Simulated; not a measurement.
ScS: one input, then a changed one

The cell is COD entry 1539525, as deposited and not checked against the literature; nothing was relaxed. The listed cell was then made from it by scaling, straining or moving an atom.

First run: DFT, PBE, PAW with the program's default frozen-core files, scalar-relativistic.

Command: `dft run input.yaml --threads 1 --pin off --max-ram 2048MiB --backend cpu --events-out ev --progress --plain --runs-dir out` The run took 7.3 s on 1 thread of Arm Neoverse V1 (shared host), peak memory 0.4 GiB.

```yaml
crystal:
  lattice:
    - [0.012915, 2.583, 2.583]
    - [2.583, 0.012915, 2.583]
    - [2.595915, 2.595915, 0.0]
  atoms:
    - { symbol: Sc, position: [0.5, 0.5, 0.5] }
    - { symbol: S, position: [0.0, 0.0, 0.0] }
kpoints:
  mp_grid: { grid: [10, 10, 10] }
scf:
  occupations: { method: fermi_dirac, width: 0.02 }
hamiltonian:
  xc: pbe
  pseudopotentials: { kind: paw }
output:
  forces: true
  stress: true
  eigenvalues: true
  efg: { contact_densities: true }
```

Result: converged; pressure 3.11 GPa; 6 SCF iterations.

Spin polarisation is left out, and whether a magnetic state lies lower isn't shown here.

A second input differs as follows:

```diff
@@ -11,4 +11,5 @@
 scf:
   occupations: { method: fermi_dirac, width: 0.02 }
+  max_iter: 75
 hamiltonian:
   xc: pbe
@@ -19,3 +20,5 @@
   eigenvalues: true
   efg: { contact_densities: true }
+basis:
+  ecutwfc: "40 Ry/bohr"
```

Task: What is wrong with it, and what does the program do?

Result: The fault is a cutoff in the wrong unit. The run refused before any iteration. The log ends:
```
Error: YAML parse error: error: line 23 column 12: unknown unit factor `Ry/bohr`
  --> <input>:23:12
   |
21 |   efg: { contact_densities: true }
22 | basis:
23 |   ecutwfc: "40 Ry/bohr"
   |            ^ unknown unit factor `Ry/bohr`
```
